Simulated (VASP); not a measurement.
The system is BaIrO3.

```xyz
5
Lattice="4.1009 0.0000 0.0000 0.0000 4.1009 0.0000 0.0000 0.0000 4.1009" Properties=species:S:1:pos:R:3 pbc="T T T"
Ir    0.0000    0.0000    0.0000
Ba    2.0505    2.0505    2.0505
O     2.0505    0.0000    0.0000
O     0.0000    2.0505    0.0000
O     0.0000    0.0000    2.0505
```

Measurements of this composition are mostly on another form, of space group No. 12.

Base run:

- Program: VASP 6.6.1
- Functional: r2SCAN
- Potentials or basis: VASP PAW PBE potentials, release 64 (Ir, Ba_sv, O)
- Cutoff: 520 eV
- k mesh: 5 × 5 × 5
- Occupations: fermi-dirac, width 0.03 eV
- Spin: collinear spin, typed start
- Starting moments: [1.0, 0.0, 0.0, 0.0, 0.0] μB

Its results: pressure -5.4 GPa; site moments Ir +0.55; Ba +0.01; O +0.10 μB.

Q: The run is repeated on the same cell with these changes: moments at the start from [1.0, 0.0, 0.0, 0.0, 0.0] to [2.06, 0.0, 0.0, 0.0, 0.0]; fixed moment from none to 2.06 μB. What comes out?

A: Pressure -2.2 GPa; site moments Ir +1.46; Ba +0.00; O +0.17 μB.

Caveats: the PAW data sets were made with another functional, which shifts forces and pressure a little; the total moment is fixed, so each spin has its own Fermi level (some runs).

Run times: of two timed runs behind this (r2SCAN single point; inputs of 5 atoms), the shorter needed 2.3 min of wall time and the longer 4.4 min, on one MPI rank of Intel Xeon Platinum 8559C (Emerald Rapids). Launch command: `mpirun -np 1 vasp_std > vasp.out`. The hosts were shared with other jobs.
